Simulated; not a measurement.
**TlCl: relaxation of cell and atoms with PBE+D3(BJ)**

Crystal: TlCl.

```
Tl Cl
1.0
     3.83400    0.00000    0.00000
     0.00000    3.83400    0.00000
     0.00000    0.00000    3.83400
Tl Cl
1 1
Direct
  0.00000 0.00000 0.00000
  0.50000 0.50000 0.50000
```

```
Program             : unnamed code
Task                : relaxation of cell and atoms
Functional          : PBE
Dispersion          : D3(BJ)
Potentials or basis : built-in PAW
Cutoff              : 420 eV (not typed: the program's choice for these potentials)
k mesh              : 7 × 7 × 7
Occupations         : fermi-dirac, width 0.05 eV
Spin                : no spin polarisation
```

```json
{
  "Relaxed volume": "30.06 Å³/atom",
  "Relaxed cell": "a = 3.918 Å, b = 3.918 Å, c = 3.918 Å, α = 90.00°, β = 90.00°, γ = 90.00°",
  "Space group after relaxing (to 0.05 Å)": "Pm-3m (No. 221)",
  "Energy gained by relaxing": "17.7 meV/atom",
  "Ionic steps": "8",
  "Pressure after relaxing": "0.0 GPa",
  "Band gap on the k mesh": "2.62 eV, direct"
}
```

Step by step:
| step | energy change (eV) | largest force (eV/Å) | volume (Å³) |
| --- | --- | --- | --- |
| 1 | 0.0000 | 0.0000 | 56.36 |
| 2 | -0.0022 | 0.0000 | 56.96 |
| 3 | -0.0160 | 0.0000 | 58.27 |
| 4 | -0.0234 | 0.0000 | 61.89 |
| 5 | -0.0343 | 0.0000 | 60.45 |
| 6 | -0.0348 | 0.0000 | 59.96 |
| 7 | -0.0349 | 0.0000 | 60.13 |
| 8 | -0.0354 | 0.0000 | 60.13 |

Final structure:
```
Tl Cl
1.0
     3.91764    0.00000    0.00000
     0.00000    3.91764    0.00000
     0.00000    0.00000    3.91764
Tl Cl
1 1
Direct
  0.00000 0.00000 0.00000
  0.50000 0.50000 0.50000
```

Levels at points of the mesh, in eV from the valence-band top:
| k point | band 7 | band 8 | band 9 | band 10 | band 11 | band 12 | band 13 | band 14 |
| --- | --- | --- | --- | --- | --- | --- | --- | --- |
| (0.00, 0.00, 0.00) | -4.27 | -1.10 | -1.10 | -1.10 | 7.71 | 7.71 | 7.71 | 8.08 |

It took 7.8 s on 2 threads of Intel(R) Xeon(R) Processor @ 2.50GHz (Skylake/Cascade Lake), with other jobs on the host, peak memory 0.35 GiB.

Caveat: odd divisions of the mesh miss points on the zone boundary, where band edges often lie, so the gap on the mesh can be too wide; the plane-wave basis is chosen anew once the cell has moved, so the energies of steps on either side of that aren't comparable; spin-orbit coupling is left out, which as a rule narrows the gap of such compounds by several tenths of an eV. Zero-point motion and thermal expansion aren't in these numbers.
